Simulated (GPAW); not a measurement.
Here is a GPAW 26.7.0 calculation.

File run.py:

```python
from ase import Atoms
from ase.calculators.mixing import SumCalculator
from ase.eos import EquationOfState
from ase.io import Trajectory
from ase.units import GPa
from dftd3.ase import DFTD3
from gpaw import GPAW, PW

atoms = Atoms(['Te', 'Cd'],
              cell=[[0.0, 3.205, 3.205],
                    [3.205, 0.0, 3.205],
                    [3.205, 3.205, 0.0]],
              scaled_positions=[[0.75, 0.75, 0.75],
                                [0.0, 0.0, 0.0]],
              pbc=True)

traj = Trajectory('eos.traj', 'w')
volumes, energies = [], []
for x in [0.94, 0.96, 0.98, 1.0, 1.02, 1.04, 1.06]:
    a = atoms.copy()
    a.set_cell(atoms.cell * x**(1 / 3), scale_atoms=True)
    calc = GPAW(mode=PW(600),
                xc='MGGA_X_SCAN+MGGA_C_SCAN',
                kpts={'size': (6, 6, 6), 'gamma': True},
                occupations={'name': 'fermi-dirac', 'width': 0.05},
                nbands=18,
                convergence={'density': 1e-05, 'energy': 1e-05},
                maxiter=150,
                txt=f'eos-{x:.2f}.txt')
    a.calc = SumCalculator([calc, DFTD3(method='scan', damping='d3zero')])
    energies.append(a.get_potential_energy())
    volumes.append(a.get_volume())
    p = -a.get_stress()[:3].mean() / GPa
    calc.write(f'eos-{x:.2f}.gpw')
    traj.write(a)
    print(f'{x:.2f} {volumes[-1]:10.4f} A^3 {energies[-1]:14.6f} eV {p:9.3f} GPa', flush=True)

v0, e0, B = EquationOfState(volumes, energies, eos='birchmurnaghan').fit()
print(f'V0 = {v0:.4f} A^3, E0 = {e0:.6f} eV, B0 = {B / GPa:.2f} GPa')
```

Potentials or basis: GPAW PAW data sets (gpaw-data 1.2.1), pw.

Launch:

```sh
$ OMP_NUM_THREADS=1 python run.py
```

(1) Predict the equilibrium volume.

(2) Predict the bulk modulus.

## Answers

(1) 34.30 Å³/atom (rough: see the caveat).

(2) 41 GPa (rough).

Caveat: the PAW data sets were made with another functional, which shifts forces and pressure a little.

The SCAN+D3 equation of state behind this (2 atoms in its input) needed 4.3 min on one thread of Intel Xeon Platinum 8559C (Emerald Rapids). The host was shared with other jobs.
